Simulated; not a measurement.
**Fe: the effect of fixed moment**

Fe:

```
CELL_PARAMETERS angstrom
2.41537 0.00000 0.00000
1.20126 2.35867 0.00000
0.00726 -0.00016 4.27309
ATOMIC_POSITIONS crystal
Fe 0.13700 0.22948 0.25000
Fe 0.86300 0.77052 0.75000
```

This isn't the form of Fe at room conditions, which is bcc.

Alike in all runs:

| Property | Result |
| --- | --- |
| Program | unnamed code |
| Task | single point |
| Functional | PBEsol |
| Potentials or basis | built-in PAW |
| Cutoff | 420 eV (not typed: the program's choice for these potentials) |
| k mesh | 10 × 9 × 5 |
| Occupations | fermi-dirac, width 0.05 eV |

Q: One run gave: energy over the lowest run 231.1 meV/atom; pressure -39.4 GPa; largest force 0.50 eV/Å. Which fixed moment did it use?
A. 9
B. 0
C. 7.5
D. 6
E. 4.5

A: B.

| fixed moment | spin | starting moments | energy over the lowest run (meV/atom) | pressure (GPa) | largest force (eV/Å) |
| --- | --- | --- | --- | --- | --- |
| 0 | collinear spin, program default start | - | 231.1 | -39.4 | 0.50 |
| 1.5 | collinear spin, ferromagnetic start | [0.75, 0.75] μB | 216.5 | -36.4 | 0.37 |
| 3 | collinear spin, ferromagnetic start | [1.5, 1.5] μB | 133.2 | -28.2 | 0.05 |
| 4.5 | collinear spin, ferromagnetic start | [2.25, 2.25] μB | 0.0 | -16.8 | 0.06 |
| 6 | collinear spin, ferromagnetic start | [3.0, 3.0] μB | 115.5 | 0.5 | 0.12 |
| 7.5 | collinear spin, ferromagnetic start | [3.75, 3.75] μB | 1129.7 | 27.3 | 0.41 |
| 9 | collinear spin, ferromagnetic start | [4.5, 4.5] μB | 3484.7 | 70.8 | 0.70 |
| 12 | collinear spin, ferromagnetic start | [6.0, 6.0] μB | 10692.7 | 176.8 | 0.35 |

Caveats: the total moment is fixed, so each spin has its own Fermi level; the PAW data sets come from PBE, with cores solved anew for the run's functional, which leaves a small shift of forces and pressure; the thresholds are loose for stress; the pressure on the cell as given is tens of GPa (some runs).

Timing: 8 timed runs behind this (PBEsol single point; inputs of 2 atoms) took 4.6 to 10 s of wall time each (median 7.9 s), on 2 threads of Arm Neoverse V2. Launch command: `dft run input.yaml --threads 2 --pin off --max-ram 5632MiB --backend cpu --events-out ev --progress --plain --runs-dir out`. The hosts were shared, and the program was a development build.
